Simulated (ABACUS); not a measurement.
HgSe: equation of state with PBE

HgSe:

```
Hg Se
1.0
     0.00000    3.03900    3.03900
     3.03900    0.00000    3.03900
     3.03900    3.03900    0.00000
Hg Se
1 1
Direct
  0.00000 0.00000 0.00000
  0.75000 0.75000 0.75000
```

```json
{
  "Program": "ABACUS 3.10.1",
  "Task": "equation of state",
  "Functional": "PBE",
  "Potentials or basis": "PseudoDojo NC SR 0.4.1 PBE standard",
  "Cutoff": "1361 eV",
  "Density cutoff": "5442 eV",
  "Basis": "TZDP LCAO (the cutoffs set its grid)",
  "k mesh": "8 × 8 × 8",
  "Occupations": "fermi-dirac, width 0.05 eV",
  "Spin": "no spin polarisation",
  "Orbital files": "Hg Hg_confined-atom_7au_4s3p3d1f.orb, Se Se_confined-atom_7au_3s3p3d1f.orb",
  "Radial cutoff of the potentials (pseudo_rcut)": "10 bohr",
  "SCF threshold on the density": "1e-07",
  "Max SCF steps": "100",
  "Eigensolver": "genelpa",
  "Mixing": "broyden",
  "Mixing share": "0.7",
  "Symmetry key": "1",
  "Bands": "22"
}
```

```json
{
  "Equilibrium volume": "30.78 Å³/atom (rough: see the caveat)",
  "Bulk modulus": "43 GPa (rough)"
}
```

Energy against volume, from the lowest point:
```csv
volume (Å³/atom),energy (meV/atom)
26.383,110.11
26.944,78.86
27.505,53.60
28.067,33.58
28.628,18.37
29.189,7.27
29.751,0.00
```

All runs of the series together: 58 s on 4 threads of AMD EPYC 7B13 (Zen 3) (shared host).

Caveat: the atomic orbitals were generated for these runs and aren't a published set; the minimum lies near or beyond the end of the volumes run; the basis of atomic orbitals isn't converged, which shifts pressures, moduli and gaps. Spin-orbit coupling is left out, which matters for the levels of Hg.
